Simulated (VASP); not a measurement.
# MgTe (P6_3mc) in VASP: further runs, part 2 of 2

VASP 6.6.1.

## Step 5: Relaxation of cell and atoms, PW91

INCAR

```
  PREC = Accurate
  ENCUT = 600
  EDIFF = 1E-6
  ISMEAR = -1
  SIGMA = 0.05
  LREAL = F
  LASPH = T
  NELM = 80
  ALGO = Normal
  ISIF = 3
  LWAVE = F
  LCHARG = F
  GGA = 91
  IBRION = 2
  NSW = 40
  EDIFFG = -0.01
```

KPOINTS

```
regular mesh
0
Gamma
  7 7 4
```

POSCAR

```
MgTe
1.0
    4.5200000000      0.0000000000      0.0000000000
   -2.2600000000      3.9144348251      0.0000000000
    0.0000000000      0.0000000000      7.3300000000
Te Mg
2 2
Direct
    0.6666666667      0.3333333333      0.8850000000
    0.3333333333      0.6666666667      0.3850000000
    0.6666666667      0.3333333333      0.5000000000
    0.3333333333      0.6666666667      0.0000000000
```

Potentials or basis: VASP PAW PBE potentials, release 64 (Te, Mg).

Command:

```sh
$ cat potpaw_PBE.64/Te/POTCAR potpaw_PBE.64/Mg/POTCAR > POTCAR
$ mpirun -np 1 vasp_std > vasp.out
```

OUTCAR:

```text
PREC = Accurate
   ENCUT = 600
   EDIFF = 1E-6
   ISMEAR = -1
   LREAL = F
   LASPH = T
   NELM = 80
   ISIF = 3
   GGA = 91
   IBRION = 2
   NSW = 40
   EDIFFG = -0.01

 ion  position               nearest neighbor table
   1  0.667  0.333  0.885-   4 2.74   4 2.74   4 2.74   3 2.82
   2  0.333  0.667  0.385-   3 2.74   3 2.74   3 2.74   4 2.82
   3  0.667  0.333  0.500-   2 2.74   2 2.74   2 2.74   1 2.82
   4  0.333  0.667  0.000-   1 2.74   1 2.74   1 2.74   2 2.82

  LATTYP: Found a hexagonal cell.
 ALAT       =     4.5200000000
 C/A-ratio  =     1.6216814159

  Lattice vectors:

 A1 = (   4.5200000000,   0.0000000000,   0.0000000000)
 A2 = (  -2.2600000000,   3.9144348251,   0.0000000000)
 A3 = (   0.0000000000,   0.0000000000,   7.3300000000)

Analysis of symmetry for initial positions (statically):
=====================================================================
 Subroutine PRICEL returns:
 Original cell was already a primitive cell.

 Routine SETGRP: Setting up the symmetry group for a
 hexagonal supercell.

 Subroutine GETGRP returns: Found 12 space group operations
 (whereof  6 operations were pure point group operations)
[... 160 lines left out ...]

 number of electron      16.0000000 magnetization

 Free energy of the ion-electron system (eV)
  ---------------------------------------------------
  ext. energy  EPLUGINS =         0.00000000
  ---------------------------------------------------
  free energy    TOTEN  =       -12.85420546 eV

  energy without entropy =      -12.85420546  energy(sigma->0) =      -12.85420546

------------------------ aborting loop because EDIFF is reached ----------------------------------------

  FORCE on cell =-STRESS in cart. coord.  units (eV):
  Direction    XX          YY          ZZ          XY          YZ          ZX
  --------------------------------------------------------------------------------------
  -------------------------------------------------------------------------------------
  Total        2.2812892      2.2812892      1.1692165      0.0000000     -0.0000000     -0.0000000
  in kB       28.1824962     28.1824962     14.4442181      0.0000000     -0.0000000     -0.0000000
  external PRESSURE =      23.6030702 kB  Pullay stress =       0.0000000 kB
[... 253 lines left out ...]
--------------------------------------- Ionic step        8  -------------------------------------------

 number of electron      15.9999999 magnetization

 Free energy of the ion-electron system (eV)
  ---------------------------------------------------
  ext. energy  EPLUGINS =         0.00000000
  ---------------------------------------------------
  free energy    TOTEN  =       -12.92337920 eV

  energy without entropy =      -12.92337920  energy(sigma->0) =      -12.92337920

 E-fermi :   2.7506     XC(G=0):  -7.8070

 val. band max:        1.7168417627   @ k =   0.0000   0.0000   0.0000
 cond. band min:       4.1045185366   @ k =   0.0000   0.0000   0.0000
 fundamental gap:      2.3876767739
 Fermi energy:         2.7505535355

 k-point     1 :       0.0000    0.0000    0.0000
  band No.  band energies     occupation
      1      -8.4069      2.00000
      2      -7.8324      2.00000
      3      -1.4443      2.00000
      4       1.2434      2.00000
      5       1.2434      2.00000
      6       1.7121      2.00000
      7       1.7121      2.00000
      8       1.7168      2.00000
      9       4.1045      0.00000
     10       4.6598      0.00000
     11       6.9727      0.00000
     12       6.9727      0.00000
[... 374 lines left out ...]
  FREE ENERGIE OF THE ION-ELECTRON SYSTEM (eV)
  ---------------------------------------------------
  free  energy   TOTEN  =       -12.9233791960 eV

  energy  without entropy=      -12.9233791959  energy(sigma->0) =      -12.92337920

 reached required accuracy - stopping structural energy minimisation
```

Run time: 5.9 min. Hardware: 1 thread of Intel Xeon Platinum 8175M at 2.50GHz (Skylake/Cascade Lake), shared host; peak memory 0.3 GiB.

What came out:

```yaml
Free_energy: -12.9234 eV
Relaxed_volume: 34.42 Å³/atom
Relaxed_cell: a = 4.605 Å, b = 4.605 Å, c = 7.496 Å, α = 90.00°, β = 90.00°, γ = 120.00°
Space_group_after_relaxing_to_0.05_Å: P6_3mc (No. 186)
Energy_gained_by_relaxing: 17.3 meV/atom
Ionic_steps: 8
Pressure_after_relaxing: 0.0 GPa
Largest_force_after_relaxing: 0.004 eV/Å
Band_gap_on_the_k_mesh: 2.39 eV, direct
```

Forces on the atoms (eV/Å):
```
Te   0.000  0.000  0.004
Te   0.000  0.000  0.004
Mg   0.000  0.000 -0.004
Mg   0.000  0.000 -0.004
```

Step by step:
```csv
step,energy change (eV),largest force (eV/Å),pressure (GPa),volume (Å³)
1,0.0000,0.2352,2.36,129.69
2,-0.0644,0.0603,-0.30,138.86
3,-0.0653,0.0766,-0.05,137.82
4,-0.0664,0.0546,-0.01,137.70
5,-0.0677,0.0133,0.09,137.35
6,-0.0684,0.0124,0.05,137.47
7,-0.0691,0.0114,-0.02,137.78
8,-0.0692,0.0043,-0.01,137.69
```

Final structure:
```
CELL_PARAMETERS angstrom
4.60548 0.00000 0.00000
-2.30274 3.98847 0.00000
0.00000 0.00000 7.49594
ATOMIC_POSITIONS crystal
Te 0.66667 0.33333 0.88062
Te 0.33333 0.66667 0.38062
Mg 0.66667 0.33333 0.50438
Mg 0.33333 0.66667 0.00438
```

Caveat: the PAW data sets were made with another functional, which shifts forces and pressure a little; spin-orbit coupling is left out, which moves the levels of the heavy elements. Zero-point motion and thermal expansion aren't in these numbers.

## Step 6: For comparison

An earlier run on the cell as given: functional PBE; potentials or basis VASP PAW PBE potentials, release 64 (Te, Mg); cutoff 520 eV; k mesh 7 × 7 × 4; occupations fermi-dirac, width 0.05 eV; no spin polarisation.

* Pressure: 2.4 GPa
* Largest force: 0.235 eV/Å
* Band gap on the k mesh: 2.55 eV, direct

## Step 7: The runs side by side

```tsv
task	level	cell	cutoff (eV)	gap on the mesh (eV)	pressure (GPa)	relaxed volume (Å³/atom)
relaxation of cell and atoms	RPBE	relaxed	600	2.40	0.0	35.59
relaxation of cell and atoms	revPBE	relaxed	600	2.39	0.0	35.33
relaxation of cell and atoms	BLYP	relaxed	600	2.28	0.0	35.84
relaxation of cell and atoms	PW91	relaxed	600	2.39	0.0	34.42
single point	PBE	as given	520	2.55	2.4	-
```

Alike in all rows: potentials or basis VASP PAW PBE potentials, release 64 (Te, Mg); no spin polarisation; k mesh 7 × 7 × 4; smearing fermi-dirac 0.05 eV.

Caveats: spin-orbit coupling is left out, which moves the levels of the heavy elements; the PAW data sets were made with another functional, which shifts forces and pressure a little (some runs); the volume moved by +11 % from the deposited cell, more than functionals usually miss (some runs).

Absolute energies hang on the potentials; compare differences alone.
